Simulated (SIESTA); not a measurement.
Runs of SIESTA 5.4.2 on TiHg. The cell holds a slab with vacuum, 6 atoms: a = 3.009 Å, b = 3.009 Å, c = 25.102 Å, α = 90.00°, β = 90.00°, γ = 90.00°. 

```tsv
level	potentials or basis	gap on the mesh (eV)	largest force (eV/Å)
revPBE	PseudoDojo 0.4 standard (PBE files), DZP (energy shift 0.003 Ry; two zetas on semicore shells)	none	0.28
BLYP	PseudoDojo 0.4 standard (PBE files), DZP (energy shift 0.003 Ry; two zetas on semicore shells)	none	(a)
LDA	PseudoDojo 0.4 standard (LDA files), DZP (energy shift 0.003 Ry; two zetas on semicore shells)	none	0.76
PBEsol	PseudoDojo 0.4 standard (PBEsol files), DZP (energy shift 0.003 Ry; two zetas on semicore shells)	none	0.54
RPBE	PseudoDojo 0.4 standard (PBE files), DZP (energy shift 0.003 Ry; two zetas on semicore shells)	none	0.28
```

Alike in all rows: task band structure; no spin polarisation; cell as given; k mesh 9 × 9 × 1; smearing fermi-dirac 0.05 eV; grid cutoff 800 Ry; energy shift 0.003 Ry.

Task: Fill in the values left out.

Result: (a) 0.35.

Caveats: the valence orbitals were made in a potential fitted to the semicore shell under them, which widens gaps by tenths of an eV or more; spin-orbit coupling is left out, which moves the levels of the heavy elements; the basis of atomic orbitals isn't converged, which shifts pressures, moduli and gaps; the potentials were made for another functional, which shifts forces and pressure (some runs).

A k mesh can miss the band edges, and the runs leave out spin-orbit coupling on Hg.

A gap of «none» marks a metal or a gap under the smearing width.

Runs at the PBE level aren't shown here.

Wall time of the runs with 6 atoms in the input: LDA band structure, 3 min; BLYP band structure, 3.1 min; PBEsol band structure, 3.4 min; RPBE band structure, 3.8 min; revPBE band structure, 3.9 min. They ran on one thread of Arm Neoverse V1. Launch command of the longest: `siesta < TiHg.fdf > TiHg.out 2>&1`. The times give a sense of scale, and aren't a controlled comparison. The hosts were shared with other jobs, which can slow a run.
